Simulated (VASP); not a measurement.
# ScF3 in VASP: one cell, several levels of theory, part 2 of 2

VASP 6.6.1, plane waves, PAW. Earlier steps stand in the parts before.

### 3 r2SCAN at this geometry

File INCAR:

```
ENCUT = 520.000000
SIGMA = 0.010000
EDIFF = 1.00e-07
ALGO = Normal
METAGGA = R2SCAN
PREC = Accurate
IBRION = -1
ISIF = 2
ISMEAR = 0
NBANDS = 24
NELM = 120
NSW = 0
LASPH = .TRUE.
LCHARG = .FALSE.
LWAVE = .FALSE.
LREAL = .FALSE.
```

File KPOINTS:

```
KPOINTS created by Atomic Simulation Environment
0
Gamma
6 6 6
0 0 0
```

File KPOINTS_OPT:

```
special points
4
Reciprocal
0.0000000000 0.0000000000 0.0000000000 1
0.0000000000 0.5000000000 0.0000000000 1
0.5000000000 0.5000000000 0.0000000000 1
0.5000000000 0.5000000000 0.5000000000 1
```

File POSCAR:

```
Sc F
 1.0000000000000000
     4.0583672708999998    0.0000000000000000    0.0000000000000000
     0.0000000000000000    4.0297560033000002    0.0000000000000000
     0.0000000000000000    0.0000000000000000    4.0297560033000002
 Sc  F
   1   3
Cartesian
  0.0000000000000000  0.0000000000000000  0.0000000000000000
  2.0291836354499999  0.0000000000000000  0.0000000000000000
  0.0000000000000000  2.0148780016500001  0.0000000000000000
  0.0000000000000000  0.0000000000000000  2.0148780016500001
```

Command:

```console
$ mpirun -np 1 vasp_std
```

Printed to the terminal (iteration lines stand in OSZICAR):

```text
POSCAR found type information on POSCAR ScF
 POSCAR found :  2 types and       4 ions
 -----------------------------------------------------------------------------
|                                                                             |
|                                                                             |
|     You enforced a specific xc type in the INCAR file but a different       |
|     I HOPE YOU KNOW WHAT YOU ARE DOING!                                     |
|                                                                             |
 -----------------------------------------------------------------------------

 LDA part: xc-table for (None), standard interpolation
 POSCAR, INCAR and KPOINTS ok, starting setup
 FFT: planning ... GRIDC
 FFT: planning ... GRID_SOFT
 FFT: planning ... GRID
 WAVECAR not read
 entering main loop
 Start KPOINTS_OPT (optional k-point list driver)
k-point batch [1-4\4]
```

OSZICAR:

```text
N       E                     dE             d eps       ncg     rms          rms(c)
DAV:   1     0.388836965885E+03    0.38884E+03   -0.15538E+04  1920   0.137E+03
DAV:   2    -0.179549464308E+02   -0.40679E+03   -0.38653E+03  2512   0.435E+02
DAV:   3    -0.512295820086E+02   -0.33275E+02   -0.32948E+02  2768   0.148E+02
DAV:   4    -0.519150645487E+02   -0.68548E+00   -0.68501E+00  2120   0.206E+01
DAV:   5    -0.519387148115E+02   -0.23650E-01   -0.23648E-01  2744   0.388E+00    0.164E+01
DAV:   6    -0.375603959525E+02    0.14378E+02   -0.74055E+00  2880   0.437E+01    0.593E+00
DAV:   7    -0.376173778208E+02   -0.56982E-01   -0.22638E+00  2784   0.158E+01    0.368E+00
DAV:   8    -0.377204284822E+02   -0.10305E+00   -0.10549E+00  2776   0.111E+01    0.232E+00
DAV:   9    -0.376346140651E+02    0.85814E-01   -0.19191E-01  2920   0.592E+00    0.671E-01
DAV:  10    -0.376299291473E+02    0.46849E-02   -0.78830E-02  2448   0.208E+00    0.452E-01
DAV:  11    -0.376295958349E+02    0.33331E-03   -0.25201E-03  2064   0.443E-01    0.143E-01
DAV:  12    -0.376294430295E+02    0.15281E-03   -0.29530E-03  2512   0.437E-01    0.699E-02
DAV:  13    -0.376294213964E+02    0.21633E-04   -0.75673E-05  2152   0.667E-02    0.454E-02
DAV:  14    -0.376293926332E+02    0.28763E-04   -0.13866E-04  2672   0.960E-02    0.406E-03
DAV:  15    -0.376293931492E+02   -0.51598E-06   -0.16895E-06  2088   0.115E-02    0.175E-03
DAV:  16    -0.376293929754E+02    0.17381E-06   -0.26862E-07  2096   0.498E-03    0.464E-04
DAV:  17    -0.376293928760E+02    0.99446E-07   -0.31000E-08  1424   0.178E-03
   1 F= -.37629393E+02 E0= -.37629393E+02  d E =-.640161E-74
       N       E                     dE             ncg
DAV:   1     0.176518251850E+04   -0.37115E+04      192
DAV:   2     0.250041269310E+03   -0.15151E+04      248
DAV:   3     0.122078755982E+03   -0.12796E+03      224
DAV:   4     0.117631350172E+03   -0.44474E+01      216
DAV:   5     0.117452638100E+03   -0.17871E+00      264
DAV:   6     0.117447758054E+03   -0.48800E-02      232
DAV:   7     0.117447553367E+03   -0.20469E-03      280
DAV:   8     0.117447537651E+03   -0.15716E-04      176
DAV:   9     0.117447536584E+03   -0.10668E-05      168
DAV:  10     0.117447536517E+03   -0.67212E-07      152
```

From OUTCAR:

```text
k-points           NKPTS =     40   k-points in BZ     NKDIM =     40   number of bands    NBANDS=     24

   NELECT =      32.0000    total number of electrons

   dimension x,y,z NGX =    30 NGY =   30 NGZ =   30
   dimension x,y,z NGXF=    60 NGYF=   60 NGZF=   60

  energy-cutoff  :      520.00
  volume of cell :       65.90
      direct lattice vectors                 reciprocal lattice vectors
     4.058367271  0.000000000  0.000000000     0.246404510  0.000000000  0.000000000
     0.000000000  4.029756003  0.000000000     0.000000000  0.248153982  0.000000000
     0.000000000  0.000000000  4.029756003     0.000000000  0.000000000  0.248153982

 k-points in reciprocal lattice and weights: KPOINTS created by Atomic Simulation Env
   0.00000000  0.00000000  0.00000000       0.005
   0.16666667  0.00000000  0.00000000       0.009
   0.33333333  0.00000000  0.00000000       0.009
   0.50000000  0.00000000  0.00000000       0.005
   0.00000000  0.16666667  0.00000000       0.019
   0.16666667  0.16666667  0.00000000       0.037
   0.33333333  0.16666667  0.00000000       0.037
   0.50000000  0.16666667  0.00000000       0.019
[... 32 more k-points ...]

 E-fermi :  -4.0204

 k-point     1 :       0.0000    0.0000    0.0000
  band No.  band energies     occupation
      1     -51.8445      2.00000
      2     -29.5308      2.00000
      3     -29.5308      2.00000
      4     -29.5146      2.00000
      5     -25.3291      2.00000
      6     -25.1090      2.00000
      7     -25.0239      2.00000
      8      -5.8636      2.00000
      9      -5.8636      2.00000
     10      -5.8547      2.00000
     11      -4.7562      2.00000
     12      -4.7306      2.00000
     13      -4.7306      2.00000
     14      -4.6778      2.00000
     15      -4.6509      2.00000
     16      -4.6509      2.00000
     17       2.8156      0.00000
     18       2.8173      0.00000
     19       2.8173      0.00000
     20       4.3272      0.00000
     21       4.3857      0.00000
     22       4.4096      0.00000
     23      12.8574      0.00000
     24      12.8950      0.00000

 k-point     2 :       0.1667    0.0000    0.0000
  band No.  band energies     occupation
      1     -51.8434      2.00000
      2     -29.6357      2.00000
      3     -29.5299      2.00000
      4     -29.5299      2.00000
      5     -25.2967      2.00000
      6     -25.1082      2.00000
      7     -24.8378      2.00000
      8      -6.1015      2.00000
      9      -5.8325      2.00000
     10      -5.8325      2.00000
     11      -4.9501      2.00000
     12      -4.7831      2.00000
     13      -4.7826      2.00000
     14      -4.7826      2.00000
     15      -4.7142      2.00000
     16      -4.7142      2.00000
     17       2.8244      0.00000
     18       3.0198      0.00000
     19       3.0198      0.00000
     20       4.3918      0.00000
     21       4.6729      0.00000
     22       4.8783      0.00000
     23      11.2276      0.00000
     24      13.1657      0.00000

 k-point     3 :       0.3333    0.0000    0.0000
  band No.  band energies     occupation
      1     -51.8412      2.00000
      2     -29.8527      2.00000
      3     -29.5281      2.00000
      4     -29.5281      2.00000
      5     -25.2752      2.00000
      6     -25.1058      2.00000
      7     -24.4400      2.00000
      8      -6.7232      2.00000
      9      -5.7470      2.00000
     10      -5.7470      2.00000
     11      -5.2686      2.00000
     12      -5.0245      2.00000
     13      -5.0245      2.00000
     14      -4.8364      2.00000
     15      -4.7163      2.00000
     16      -4.7163      2.00000
     17       2.8421      0.00000
     18       3.4247      0.00000
     19       3.4247      0.00000
     20       4.4037      0.00000
     21       5.2914      0.00000
     22       5.9939      0.00000
     23       9.3657      0.00000
     24      13.7880      0.00000

 k-point     4 :       0.5000    0.0000    0.0000
  band No.  band energies     occupation
      1     -51.8401      2.00000
      2     -29.9513      2.00000
      3     -29.5271      2.00000
      4     -29.5271      2.00000
      5     -25.2698      2.00000
      6     -25.1048      2.00000
      7     -24.2415      2.00000
      8      -7.0588      2.00000
      9      -5.6789      2.00000
     10      -5.6789      2.00000
     11      -5.3683      2.00000
     12      -5.1690      2.00000
     13      -5.1690      2.00000
     14      -4.8628      2.00000
     15      -4.7146      2.00000
     16      -4.7146      2.00000
     17       2.8510      0.00000
     18       3.6280      0.00000
     19       3.6281      0.00000
     20       4.4094      0.00000
     21       5.6564      0.00000
     22       6.8304      0.00000
     23       8.2376      0.00000
     24      14.1577      0.00000

 k-point     5 :       0.0000    0.1667    0.0000
  band No.  band energies     occupation
      1     -51.8433      2.00000
      2     -29.6655      2.00000
      3     -29.5298      2.00000
      4     -29.5136      2.00000
      5     -25.2639      2.00000
      6     -25.0403      2.00000
      7     -24.9172      2.00000
      8      -6.1484      2.00000
      9      -5.8313      2.00000
     10      -5.8217      2.00000
     11      -4.9391      2.00000
     12      -4.8567      2.00000
     13      -4.8525      2.00000
     14      -4.7273      2.00000
     15      -4.6982      2.00000
     16      -4.6492      2.00000
     17       2.8268      0.00000
     18       3.0270      0.00000
     19       3.0288      0.00000
     20       4.3565      0.00000
     21       4.6499      0.00000
     22       4.9506      0.00000
     23      11.2998      0.00000
     24      13.1419      0.00000

 k-point     6 :       0.1667    0.1667    0.0000
  band No.  band energies     occupation
      1     -51.8422      2.00000
      2     -29.6646      2.00000
      3     -29.6345      2.00000
      4     -29.5289      2.00000
      5     -25.2293      2.00000
      6     -24.9471      2.00000
      7     -24.8258      2.00000
      8      -6.1380      2.00000
      9      -6.0734      2.00000
     10      -5.8012      2.00000
     11      -5.2080      2.00000
     12      -4.8924      2.00000
     13      -4.8608      2.00000
     14      -4.8585      2.00000
     15      -4.7564      2.00000
     16      -4.6189      2.00000
     17       3.0238      0.00000
     18       3.0406      0.00000
     19       3.2138      0.00000
     20       4.5804      0.00000
     21       5.0382      0.00000
     22       5.1510      0.00000
     23      11.3470      0.00000
     24      11.6617      0.00000

 k-point     7 :       0.3333    0.1667    0.0000
  band No.  band energies     occupation
      1     -51.8400      2.00000
      2     -29.8515      2.00000
      3     -29.6625      2.00000
      4     -29.5271      2.00000
      5     -25.2104      2.00000
      6     -24.9320      2.00000
      7     -24.4387      2.00000
      8      -6.7168      2.00000
      9      -6.0801      2.00000
     10      -5.7181      2.00000
     11      -5.6018      2.00000
     12      -5.0505      2.00000
     13      -5.0238      2.00000
     14      -4.8745      2.00000
     15      -4.8305      2.00000
     16      -4.5684      2.00000
     17       3.0523      0.00000
     18       3.4335      0.00000
     19       3.5924      0.00000
     20       4.6791      0.00000
     21       5.6304      0.00000
     22       6.1935      0.00000
     23       9.5866      0.00000
     24      12.1605      0.00000

 k-point     8 :       0.5000    0.1667    0.0000
  band No.  band energies     occupation
      1     -51.8389      2.00000
      2     -29.9501      2.00000
      3     -29.6616      2.00000
      4     -29.5261      2.00000
      5     -25.2059      2.00000
      6     -24.9298      2.00000
      7     -24.2404      2.00000
      8      -7.0560      2.00000
      9      -6.0362      2.00000
     10      -5.7639      2.00000
     11      -5.6512      2.00000
     12      -5.1640      2.00000
     13      -5.1161      2.00000
     14      -4.8710      2.00000
     15      -4.8309      2.00000
     16      -4.5630      2.00000
     17       3.0610      0.00000
     18       3.6367      0.00000
     19       3.7857      0.00000
     20       4.6989      0.00000
     21       5.9573      0.00000
     22       7.0585      0.00000
     23       8.4477      0.00000
     24      12.6898      0.00000

[... the tables of k-points 9 to 40 left out ...]

  Total       -0.3926867      0.3069521      0.3069521      0.0000000      0.0000000      0.0000000
  in kB       -9.5465812      7.4622945      7.4622945      0.0000000      0.0000000      0.0000000
  external PRESSURE =       1.7926692 kB  Pullay stress =       0.0000000 kB

 POSITION                                       TOTAL-FORCE (eV/Angst)
 -----------------------------------------------------------------------------------
      0.00000      0.00000      0.00000         0.000000      0.000000      0.000000
      2.02918      0.00000      0.00000         0.000000      0.000000      0.000000
      0.00000      2.01488      0.00000         0.000000      0.000000      0.000000
      0.00000      0.00000      2.01488         0.000000      0.000000      0.000000
 -----------------------------------------------------------------------------------
    total drift:                                0.000000      0.000000      0.000000

  FREE ENERGIE OF THE ION-ELECTRON SYSTEM (eV)
  ---------------------------------------------------
  free  energy   TOTEN  =       -37.6293928760 eV

  energy  without entropy=      -37.6293928760  energy(sigma->0) =      -37.62939288
```

Hardware: 1 MPI rank of Intel Xeon Platinum 8488C, shared host.

The levels at the points of KPOINTS_OPT are read from vasprun.xml.

Levels at the named points, in eV from the top of band v (v: the last filled band by count, c: the next):

| point | v−1 | v | c | c+1 |
| --- | --- | --- | --- | --- |
| Γ | -0.50 | -0.50 | 6.96 | 6.96 |
| X | -0.55 | -0.50 | 7.00 | 7.81 |
| M | -0.95 | 0.00 | 7.81 | 7.84 |
| R | 0.00 | 0.00 | 8.47 | 8.47 |

The r2SCAN gap is 6.96 eV and indirect (R to Γ), with 7.47 eV as the least direct one. Pressure: 0.18 GPa; the forces vanish within 0.01 eV/Å.

### 4 Summary

This closing draws on all 2 parts.

| level | gap (eV) | pressure (GPa) | unnamed code: gap (eV) | unnamed code: pressure (GPa) |
| --- | --- | --- | --- | --- |
| PBE | 6.20 | 2.14 | 6.22 | 1.65 |
| r2SCAN | 6.96 | 0.18 | 6.93 | -0.63 |

In words: The gap runs from 6.20 eV (PBE) to 6.96 eV (r2SCAN). At this one volume the pressure spans 0.2 GPa (r2SCAN) to 2.1 GPa (PBE): PBE wants the largest cell and r2SCAN the smallest. The two programs agree on the gap within 0.04 eV, far less than the spread between functionals. Datasets and cutoffs are each program's own.

Wall-clock times with 4 atoms in the input: PBE single point, 52 s; r2SCAN single point, 2.9 min. They ran on one MPI rank of Intel Xeon Platinum 8488C. The times give a sense of scale, and aren't a controlled comparison. The machines were shared, so the times are rough.
